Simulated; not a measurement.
The cell is a 14-atom cell of YO3H3 (P6_3/m) from a materials database; cell and atoms were relaxed with r2SCAN. The symmetry is P6_3/m (No. 176, hexagonal); a = 6.280 Å, c = 3.531 Å in the conventional setting, 8.61 Å³ an atom. Y has 9 O at 2.41–2.45 Å; H has 1 O at 0.96 Å; O has 1 H at 0.96 Å and 3 Y at 2.41–2.45 Å.

```
Y H O
1.0
     6.27989    0.00000    0.00000
    -3.13994    5.43854    0.00000
     0.00000    0.00000    3.53128
Y H O
2 6 6
Direct
  0.33333 0.66667 0.25000
  0.66667 0.33333 0.75000
  0.86140 0.13814 0.25000
  0.72327 0.86140 0.75000
  0.27673 0.13860 0.25000
  0.13860 0.86186 0.75000
  0.13814 0.27673 0.75000
  0.86186 0.72327 0.25000
  0.60399 0.68866 0.75000
  0.68866 0.08467 0.25000
  0.39601 0.31134 0.25000
  0.31134 0.91533 0.75000
  0.08467 0.39601 0.75000
  0.91533 0.60399 0.25000
```

3 runs of a plane-wave code on this cell differ in the functional (and in the settings that go with it). Levels are in eV from each run's valence top; v1 is the last filled band, c1 the first empty one.

Run A, mean stress +3.5 GPa (compression positive):
```tsv
point	v4	v3	v2	v1	c1	c2
Γ	-1.35	-0.76	-0.76	0.00	3.85	5.53
M	-1.15	-0.75	-0.68	-0.47	4.72	6.08
K	-0.98	-0.73	-0.62	-0.62	4.78	6.26
A	-0.96	-0.96	-0.96	-0.96	6.16	6.16
```

Run B, mean stress -0.4 GPa (compression positive):
```tsv
point	v4	v3	v2	v1	c1	c2
Γ	-1.42	-0.79	-0.79	0.00	5.56	7.32
M	-1.22	-0.77	-0.73	-0.50	6.43	7.93
K	-1.04	-0.75	-0.66	-0.66	6.50	8.13
A	-1.00	-1.00	-1.00	-1.00	7.96	7.96
```

Run C, mean stress -0.5 GPa (compression positive):
```tsv
point	v4	v3	v2	v1	c1	c2
Γ	-1.42	-0.79	-0.79	0.00	6.30	8.09
M	-1.23	-0.78	-0.73	-0.51	7.19	8.69
K	-1.04	-0.76	-0.67	-0.67	7.26	8.90
A	-1.00	-1.00	-1.00	-1.00	8.73	8.73
```

Q: Match the runs to PBE, HSE06, PBE0.

A: A is PBE, B is HSE06, C is PBE0. In order of the gap: PBE 3.85, HSE06 5.56, PBE0 6.30 eV.

Calculated for a static, non-magnetic cell.

The program warns that its thresholds are loose for a hybrid's stress.

The meshes of the hybrids are coarse, so their gaps aren't converged to the digits shown.

Wall time of the runs with 14 atoms in the input: PBE band structure, 30 s; r2SCAN relaxation, 44 s; PBE relaxation, 46 s; PBE0 single point, 1.8 min; HSE06 single point, 2 min. They ran on one NVIDIA H100 GPU, with 2 threads of AMD EPYC 7R13 (Zen 3). The times give a sense of scale, and aren't a controlled comparison. The hosts were shared with other jobs. The program was a development build.
